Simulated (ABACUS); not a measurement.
# PbI2 (P-3m1) in ABACUS: further runs

One crystal, PbI2, is run at these levels: PBE; tasks: single point, relaxation of cell and atoms.

Program: ABACUS 3.10.1. These are calculated values, not measurements. Logs are shortened: lines on timing, memory, paths and dates and some standing lists are left out, and cuts for length are marked.

## 1. The structure

The structure is trigonal, space group P-3m1 (No. 164). Conventional cell: a = 4.555 Å, b = 4.555 Å, c = 6.977 Å, α = 90.00°, β = 90.00°, γ = 120.00°. Pb (site symmetry -3m) has 6 I at 3.21 Å as nearest neighbours. I (site symmetry 3m) has 3 Pb at 3.21 Å as nearest neighbours.

## 2. Single point, PBE

File run_abacus.py:

```python
"""ABACUS run from a structure file: ASE reads it, the script writes STRU, KPT and INPUT."""
import re
import subprocess
from ase.io import read
from ase.units import Bohr

atoms = read("POSCAR")
atoms = atoms[(-atoms.numbers).argsort(kind="stable")]  # ABACUS lists atoms element by element
pseudo = {'Pb': 'Pb.upf', 'I': 'I.upf'}
orbital = {'Pb': 'Pb_confined-atom_8au_2s2p2d.orb', 'I': 'I_confined-atom_8au_2s2p1d.orb'}
magmoms = None
kmesh = [6, 6, 4]
params = {
    'suffix': 'PbI2',
    'calculation': 'scf',
    'basis_type': 'lcao',
    'pseudo_dir': './',
    'orbital_dir': './',
    'symmetry': 1,
    'dft_functional': 'pbe',
    'ecutwfc': 100,
    'pseudo_rcut': 10,
    'nspin': 1,
    'nbands': 24,
    'ks_solver': 'genelpa',
    'smearing_method': 'fd',
    'smearing_sigma': 0.00367493,
    'scf_thr': 1e-07,
    'scf_nmax': 100,
    'mixing_type': 'broyden',
    'mixing_beta': 0.7,
    'cal_force': 1,
    'cal_stress': 1,
    'out_mul': 1,
    'out_chg': 1,
}

symbols = atoms.get_chemical_symbols()
elements = list(dict.fromkeys(symbols))
lines = ["ATOMIC_SPECIES"] + [f"{e} {atoms.get_masses()[symbols.index(e)]:.4f} {pseudo[e]}" for e in elements]
if orbital:
    lines += ["", "NUMERICAL_ORBITAL"] + [orbital[e] for e in elements]
lines += ["", "LATTICE_CONSTANT", f"{1 / Bohr:.10f}", "", "LATTICE_VECTORS"]
lines += [" ".join(f"{x:.10f}" for x in v) for v in atoms.cell]
lines += ["", "ATOMIC_POSITIONS", "Direct"]
for e in elements:
    lines += ["", e, "0.0", str(symbols.count(e))]
    for i, p in enumerate(atoms.get_scaled_positions(wrap=False)):
        if symbols[i] == e:
            mag = "" if magmoms is None else " mag " + " ".join(str(x) for x in (magmoms[i] if isinstance(magmoms[i], list) else [magmoms[i]]))
            lines.append(" ".join(f"{x:.10f}" for x in p) + " 1 1 1" + mag)
open("STRU", "w").write("\n".join(lines) + "\n")
open("KPT", "w").write("K_POINTS\n0\nGamma\n%d %d %d 0 0 0\n" % tuple(kmesh))
open("INPUT", "w").write("INPUT_PARAMETERS\n" + "".join(f"{k:<20s}{v}\n" for k, v in params.items()))

done = subprocess.run(['mpirun', '-np', '4', 'abacus'])
if done.returncode:
    raise SystemExit(done.returncode)
log = open("OUT.PbI2/running_scf.log").read()
print("final energy (eV):", re.findall(r"FINAL_ETOT_IS (\S+)", log))
```

File POSCAR:

```
PbI2
1.0
    4.5550000000      0.0000000000      0.0000000000
   -2.2775000000      3.9447457142      0.0000000000
    0.0000000000      0.0000000000      6.9770000000
Pb I
1 2
Direct
    0.0000000000      0.0000000000      0.0000000000
    0.6666666667      0.3333333333      0.7350000000
    0.3333333333      0.6666666667      0.2650000000
```

Potentials or basis: unnamed-code NC PBE, DZP LCAO (the cutoffs set its grid).

Launch:

```sh
$ OMP_NUM_THREADS=1 python run_abacus.py > log
```

running log:

```text
[... set-up lines left out ...]
 LCAO ALGORITHM --------------- ION=   1  ELEC=   1--------------------------------

 Density error is 0.0473089916421
----------------------------------------------------------
     Energy           Rydberg                 eV
----------------------------------------------------------
 E_KohnSham     -217.4810794485      -2958.9818876907
 E_Harris       -218.7355106354      -2976.0492995810
 E_Fermi        0.3839187993         5.2234832401
----------------------------------------------------------

 LCAO ALGORITHM --------------- ION=   1  ELEC=   2--------------------------------

 Density error is 0.0139151225433
----------------------------------------------------------
     Energy           Rydberg                 eV
----------------------------------------------------------
 E_KohnSham     -217.4983585527      -2959.2169819641
 E_Harris       -216.8374296190      -2950.2245824923
 E_Fermi        0.3879864266         5.2788261482
----------------------------------------------------------

 LCAO ALGORITHM --------------- ION=   1  ELEC=   3--------------------------------

 Density error is 0.00391929316493
----------------------------------------------------------
     Energy           Rydberg                 eV
----------------------------------------------------------
 E_KohnSham     -217.4999758632      -2959.2389866026
 E_Harris       -217.5177806080      -2959.4812325823
 E_Fermi        0.3943573888         5.3655075367
----------------------------------------------------------

 LCAO ALGORITHM --------------- ION=   1  ELEC=   4--------------------------------

 Density error is 0.000731493613898
----------------------------------------------------------
     Energy           Rydberg                 eV
----------------------------------------------------------
 E_KohnSham     -217.4999973784      -2959.2392793317
 E_Harris       -217.4716359440      -2958.8534022201
 E_Fermi        0.3946958696         5.3701128043
----------------------------------------------------------

 LCAO ALGORITHM --------------- ION=   1  ELEC=   5--------------------------------

 Density error is 0.000135817751873
----------------------------------------------------------
     Energy           Rydberg                 eV
----------------------------------------------------------
 E_KohnSham     -217.5000005226      -2959.2393221101
 E_Harris       -217.4998541860      -2959.2373310989
 E_Fermi        0.3949568844         5.3736640925
----------------------------------------------------------

 LCAO ALGORITHM --------------- ION=   1  ELEC=   6--------------------------------

 Density error is 3.96052273139e-05
----------------------------------------------------------
     Energy           Rydberg                 eV
----------------------------------------------------------
 E_KohnSham     -217.5000005597      -2959.2393226154
 E_Harris       -217.4997598684      -2959.2360478415
 E_Fermi        0.3949913373         5.3741328476
----------------------------------------------------------

 LCAO ALGORITHM --------------- ION=   1  ELEC=   7--------------------------------

 Density error is 3.9424744883e-06
----------------------------------------------------------
     Energy           Rydberg                 eV
----------------------------------------------------------
 E_KohnSham     -217.5000005620      -2959.2393226462
 E_Harris       -217.4999485372      -2959.2386148131
 E_Fermi        0.3950091521         5.3743752301
----------------------------------------------------------

 LCAO ALGORITHM --------------- ION=   1  ELEC=   8--------------------------------

 Density error is 9.29152480503e-07
----------------------------------------------------------
     Energy           Rydberg                 eV
----------------------------------------------------------
 E_KohnSham     -217.5000005620      -2959.2393226464
 E_Harris       -217.5000308582      -2959.2397348470
 E_Fermi        0.3950107010         5.3743963045
----------------------------------------------------------

 LCAO ALGORITHM --------------- ION=   1  ELEC=   9--------------------------------

 Density error is 1.83542905188e-07
----------------------------------------------------------
     Energy           Rydberg                 eV
----------------------------------------------------------
 E_KohnSham     -217.5000005620      -2959.2393226465
 E_Harris       -217.4999997489      -2959.2393115840
 E_Fermi        0.3950104334         5.3743926632
----------------------------------------------------------

 LCAO ALGORITHM --------------- ION=   1  ELEC=  10--------------------------------

 Density error is 1.07289025618e-08
----------------------------------------------------------
     Energy           Rydberg                 eV
----------------------------------------------------------
 E_KohnSham     -217.5000005620      -2959.2393226465
 E_KS(sigma->0) -217.5000005620      -2959.2393226465
 E_Harris       -217.5000003639      -2959.2393199512
 E_band         -9.1476071299        -124.4595800316
 E_one_elec     -74.9369583976       -1019.5696249962
 E_Hartree      51.0993371929        695.2421498462
 E_xc           -81.6078192113       -1110.3313426278
 E_Ewald        -112.0545601459      -1524.5805048686
 E_entropy(-TS) -0.0000000000        -0.0000000000
 E_descf        0.0000000000         0.0000000000
 E_exx          0.0000000000         0.0000000000
 E_Fermi        0.3950103942         5.3743921300
----------------------------------------------------------

 charge density convergence is achieved
 final etot is -2959.2393226 eV
 EFERMI = 5.37439213 eV

 STATE ENERGY(eV) AND OCCUPATIONS    NSPIN == 1
 1/24 kpoint (Cartesian) = 0.0000 0.0000 0.0000 (3574 pws)
       1       -12.0128      0.0138889
       2       -12.0128      0.0138889
       3       -11.9858      0.0138889
       4       -11.9801      0.0138889
       5       -11.9801      0.0138889
       6       -8.09815      0.0138889
       7       -7.27338      0.0138889
       8       -2.80700      0.0138889
       9        3.00633      0.0138889
      10        3.15900      0.0138889
      11        3.15900      0.0138889
      12        3.30249      0.0138889
      13        3.30249      0.0138889
      14        3.55845      0.0138889
      15        6.67018    7.71996e-14
      16        7.51368    3.63919e-21
      17        7.51368    3.63919e-21
      18        11.0326    9.90819e-52
      19        11.9481    1.10664e-59
      20        12.2169    5.11865e-62
      21        12.2169    5.11865e-62
      22        13.1948    1.64118e-70
      23        13.1948    1.64118e-70
      24        14.2254    1.83487e-79

 2/24 kpoint (Cartesian) = -0.036590 0.021125 0.0000 (3572 pws)
       1       -12.0231      0.0833333
       2       -12.0097      0.0833333
       3       -11.9838      0.0833333
       4       -11.9808      0.0833333
       5       -11.9783      0.0833333
       6       -7.96984      0.0833333
       7       -7.23707      0.0833333
       8       -2.89093      0.0833333
       9        1.98995      0.0833333
      10        2.58255      0.0833333
      11        2.76199      0.0833333
      12        3.40057      0.0833333
      13        3.54481      0.0833333
      14        3.99803      0.0833333
      15        7.00148    6.13951e-16
      16        7.41327    1.62674e-19
      17        7.67581    8.53077e-22
      18        11.3241    1.74545e-53
      19        11.9552    5.76369e-59
      20        12.0347    1.17576e-59
      21        12.6415    6.30811e-65
      22        13.0984    6.78033e-69
      23        13.3480    4.60374e-71
      24        14.6427    2.61304e-82

 3/24 kpoint (Cartesian) = -0.073180 0.042250 0.0000 (3563 pws)
       1       -12.0447      0.0833333
       2       -12.0061      0.0833333
       3       -11.9869      0.0833333
       4       -11.9738      0.0833333
       5       -11.9723      0.0833333
       6       -7.65076      0.0833333
       7       -7.17841      0.0833333
       8       -3.15629      0.0833333
       9        1.29780      0.0833333
      10        1.91938      0.0833333
      11        2.28977      0.0833333
      12        3.06988      0.0833333
      13        3.35874      0.0833333
      14        3.88815      0.0833333
      15        7.05071    2.29373e-16
      16        7.83538    3.50688e-23
      17        8.36286    9.19049e-28
      18        10.3282    7.80877e-45
      19        12.3488    2.19591e-62
      20        12.9452    1.45035e-67
      21        13.7642    1.11672e-74
      22        14.7173    5.88289e-83
      23        14.7221    5.33682e-83
      24        15.1466    1.09659e-86

 4/24 kpoint (Cartesian) = 0.10977 0.19013 0.0000 (3514 pws)
       1       -12.0556      0.0416667
       2       -12.0053      0.0416667
       3       -11.9887      0.0416667
       4       -11.9699      0.0416667
       5       -11.9683      0.0416667
       6       -7.40218      0.0416667
       7       -7.21139      0.0416667
       8       -3.34329      0.0416667
       9        1.13442      0.0416667
      10        1.81959      0.0416667
      11        2.10697      0.0416667
      12        2.53359      0.0416667
      13        3.31608      0.0416667
      14        3.79845      0.0416667
      15        7.05583    1.03521e-16
      16        7.85212    1.25474e-23
      17        8.90636    8.73894e-33
      18        9.93008    1.12101e-41
      19        12.6272    4.19560e-65
      20        13.5750    2.45628e-73
      21        15.2076    1.62069e-87
      22        15.2407    8.36351e-88
      23        15.9094        0.00000
      24        16.3598        0.00000

 5/24 kpoint (Cartesian) = -0.036590 0.063375 0.0000 (3553 pws)
       1       -12.0356      0.0833333
       2       -12.0104      0.0833333
       3       -11.9832      0.0833333
       4       -11.9801      0.0833333
       5       -11.9726      0.0833333
       6       -7.74641      0.0833333
       7       -7.19181      0.0833333
       8       -3.07254      0.0833333
       9        1.59869      0.0833333
      10        1.71655      0.0833333
      11        2.78127      0.0833333
      12        2.82742      0.0833333
      13        3.37887      0.0833333
      14        3.97389      0.0833333
      15        7.48109    4.19080e-20
      16        7.71252    4.09360e-22
      17        7.97063    2.34530e-24
      18        11.0725    2.67721e-51
      19        11.3481    1.08089e-53
      20        12.4829    1.50262e-63
      21        13.4745    3.66771e-72
      22        14.1466    5.32738e-78
      23        14.5358    2.21592e-81
      24        15.4925        0.00000

 6/24 kpoint (Cartesian) = 0.10977 0.14788 0.0000 (3525 pws)
       1       -12.0466       0.166667
       2       -12.0136       0.166667
       3       -11.9846       0.166667
       4       -11.9739       0.166667
       5       -11.9693       0.166667
       6       -7.43722       0.166667
       7       -7.18326       0.166667
       8       -3.33424       0.166667
       9        1.28160       0.166667
      10        1.70122       0.166667
      11        2.04492       0.166667
      12        2.65365       0.166667
      13        2.90268       0.166667
      14        3.75811       0.166667
      15        7.77202    2.49074e-22
      16        8.09206    4.13470e-25
      17        8.65994    4.82952e-30
      18        10.5306    2.72711e-46
      19        12.0546    1.57931e-59
      20        12.6551    9.60625e-65
      21        14.2583    1.13995e-78
      22        15.0734    9.49337e-86
      23        15.3232    6.42126e-88
      24        15.9207        0.00000

[... levels at 18 further k points ...]

 correction force for each atom along direction 1 is 3.56197e-15
 correction force for each atom along direction 2 is 1.35517e-14
 correction force for each atom along direction 3 is 5.56037e-15
------------------------------------------------------------------------------------------
 TOTAL-FORCE (eV/Angstrom)
------------------------------------------------------------------------------------------
                       Pb1         0.0000000000         0.0000000000         0.0000000000
                        I1         0.0000000000         0.0000000000        -0.5278195950
                        I2         0.0000000000         0.0000000000         0.5278195950
------------------------------------------------------------------------------------------

----------------------------------------------------------------
 TOTAL-STRESS (KBAR)
----------------------------------------------------------------
        16.0010268049         0.0000000000        -0.0000000000
         0.0000000000        16.0010268052         0.0000000000
         0.0000000000        -0.0000000000        15.7840007269
----------------------------------------------------------------
 TOTAL-PRESSURE: 15.928685 KBAR

 --------------------------------------------
 !FINAL_ETOT_IS -2959.2393226464710096 eV
 --------------------------------------------
```

It took 5.2 s on 4 MPI ranks of Intel Xeon 6975P-C (Granite Rapids), shared host; peak memory 0.48 GiB.

Results:

```
Free energy            : -2959.2393 eV
Pressure               : 1.6 GPa
Largest force          : 0.528 eV/Å
Band gap on the k mesh : 2.22 eV, direct
Mulliken charges       : Pb -0.93; I +0.46 e
```

Forces in eV/Å, atoms in the order of the input:
```
Pb   0.000  0.000  0.000
I    0.000  0.000 -0.528
I    0.000  0.000  0.528
```

Levels at points of the mesh, in eV from the valence-band top:
| k point | band 12 | band 13 | band 14 | band 15 | band 16 | band 17 |
| --- | --- | --- | --- | --- | --- | --- |
| (0.00, 0.00, 0.00) | -0.86 | -0.86 | -0.61 | 2.51 | 3.35 | 3.35 |
| (0.50, 0.50, 0.00) | -1.63 | -0.85 | -0.37 | 2.89 | 3.69 | 4.74 |
| (0.00, 0.00, 0.50) | -0.82 | -0.82 | 0.00 | 2.22 | 3.12 | 3.12 |
| (0.50, 0.50, 0.50) | -1.38 | -1.22 | -0.65 | 3.39 | 3.78 | 4.18 |

Caveat: the atomic orbitals were generated for these runs and aren't a published set; Mulliken charges move with the basis; spin-orbit coupling is left out, which as a rule narrows the gap of such compounds by several tenths of an eV; this functional lacks dispersion, which binds the layers, so the pressure and a relaxed spacing across them are unreliable; the basis of atomic orbitals isn't converged, which shifts pressures, moduli and gaps.

(Part 1 of 2 ends here.)
